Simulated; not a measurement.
**What moves the pressure of ScRu?**

```
CELL_PARAMETERS angstrom
3.19853 0.00000 0.00000
0.00000 3.19853 0.00000
0.00000 0.00000 3.19853
ATOMIC_POSITIONS crystal
Sc 0.50000 0.50000 0.50000
Ru 0.00000 0.00000 0.00000
```

Atom numbers follow the list: Sc1, Ru2.

The cell is the one relaxed in the Materials Project (mp-30867), not relaxed further here; entries there can be hypothetical.

Spin polarisation is left out, and whether a magnetic state lies lower isn't shown here.

Level of theory: DFT, LDA, all-electron LAPW, scalar-relativistic.

Settings: a Γ-centred 10×10×10 k mesh, Fermi–Dirac smearing of 0.08 eV, basis error target 0.5 meV/atom, no spin polarisation.

In this reference run the pressure is -8.9 GPa (positive in compression). Each change below is made alone, on the same k mesh, with fractional coordinates held unless an atom is moved; x, y and z are the Cartesian axes.

Task: Order the changes by the shift of the pressure, most negative first.
A. volume scaled by 1.025
B. volume scaled by 0.975
C. x and y strained by +2 %, z held
D. atom 2 (Ru) moved by (0.0800, 0.0000, 0.0000) Å

Result: C (-4.7 GPa), A (-3.0 GPa), D (+0.2 GPa), B (+3.5 GPa).

Cost: 5 timed runs behind this (inputs of 2 atoms) needed 13 to 58 s of wall time each (median 20 s), on one thread of Arm Neoverse V2 (where recorded). Launch command of the longest: `dft run input.yaml --threads 1 --pin off --max-ram 2048MiB --backend cpu --events-out ev --progress --plain --runs-dir out`. Some hosts were shared with other jobs. The program was a development build.
